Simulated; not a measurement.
Cell and atoms are relaxed with the symmetry kept. Start:

Space group P6_3/mmc (No. 194). a = 4.152 Å, b = 4.152 Å, c = 5.672 Å, α = 90.00°, β = 90.00°, γ = 120.00°
| atom | site | symmetry | x | y | z |
| --- | --- | --- | --- | --- | --- |
| Te | 2c | -6m2 | 0.3333 | 0.6667 | 0.2500 |
| Pd | 2a | -3m. | 0.0000 | 0.0000 | 0.0000 |

Method: DFT PBE, scalar-relativistic, plane waves, PAW.

Plane waves to 420 eV, a k mesh through Γ of 12×12×8 on the computed 4-atom cell and Gaussian smearing (0.10 eV); no spin polarisation.

Task: What does it relax to?

Result: The volume rises by 0.91 Å³/atom to 22.08 Å³/atom, and the energy falls by 12.4 meV/atom. Final structure:
```
CELL_PARAMETERS angstrom
4.21527 0.00000 0.00000
-2.10764 3.65053 0.00000
0.00000 0.00000 5.73946
ATOMIC_POSITIONS crystal
Te 0.33333 0.66667 0.25000
Te 0.66667 0.33333 0.75000
Pd 0.00000 0.00000 0.00000
Pd 0.00000 0.00000 0.50000
```

Time and hardware: a run of the PBE cell relaxation behind this (4 atoms in its input) took 1.8 min of wall time on one thread of Arm Neoverse V1. The host was shared with other jobs. The program was a development build.
